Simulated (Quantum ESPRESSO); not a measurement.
Set up this calculation in Quantum ESPRESSO 7.5, as the native input.

- Task: single point
- Functional: PBE
- Potentials or basis: PseudoDojo 0.4 FR PBE standard
- Cutoff: 1170 eV
- Density cutoff: 4680 eV
- k mesh: 2 × 2 × 1
- Occupations: fermi-dirac, width 0.05 eV
- Spin: spin-orbit coupling, no magnetisation
- Mixing beta: 0.5
- Most SCF iterations: 120
- SCF threshold: 6e-10 Ry

Crystal: TiSe2.

```xyz
3
Lattice="3.5360 0.0000 0.0000 -1.7680 3.0623 0.0000 0.0000 0.0000 6.0040" Properties=species:S:1:pos:R:3 pbc="T T T"
Se    1.7680    1.0208    4.4718
Se    0.0000    2.0415    1.5322
Ti    0.0000    0.0000    0.0000
```

The input as run:

pw.in

```
&CONTROL
  calculation = 'scf'
  prefix = 'pwscf'
  outdir = './tmp'
  pseudo_dir = './pseudo'
  tprnfor = .true.
  tstress = .true.
  disk_io = 'nowf'
/
&SYSTEM
  ibrav = 0
  nat = 3
  ntyp = 2
  ecutwfc = 86
  nbnd = 62
  occupations = 'smearing'
  smearing = 'fd'
  degauss = 0.00367493
  noncolin = .true.
  lspinorb = .true.
/
&ELECTRONS
  conv_thr = 6d-10
  electron_maxstep = 120
  mixing_beta = 0.5
/
ATOMIC_SPECIES
Se    78.9710 Se.upf
Ti    47.8670 Ti.upf
CELL_PARAMETERS angstrom
   3.5360000000    0.0000000000    0.0000000000
  -1.7680000000    3.0622658278    0.0000000000
   0.0000000000    0.0000000000    6.0040000000
ATOMIC_POSITIONS crystal
Se     0.6666666667    0.3333333333    0.7448000000
Se     0.3333333333    0.6666666667    0.2552000000
Ti     0.0000000000    0.0000000000    0.0000000000
K_POINTS automatic
2 2 1 0 0 0
```

Potentials or basis: PseudoDojo 0.4 FR PBE standard.

Launch:

```sh
$ OMP_NUM_THREADS=1 mpirun -n 2 pw.x -in pw.in > pw.out
```

It gave:

```yaml
Pressure: 3.3 GPa
Largest_force: 0.424 eV/Å
Band_gap_on_the_k_mesh: none (metal or under the smearing width)
```

Caveat: the k mesh is coarse (spacing up to 1.05 Å⁻¹), so the values aren't converged; this functional lacks dispersion, which binds the layers, so the pressure and a relaxed spacing across them are unreliable.

Run time: 17 s on 2 MPI ranks on Arm Neoverse V1 (shared host), peak memory 0.26 GiB a rank.
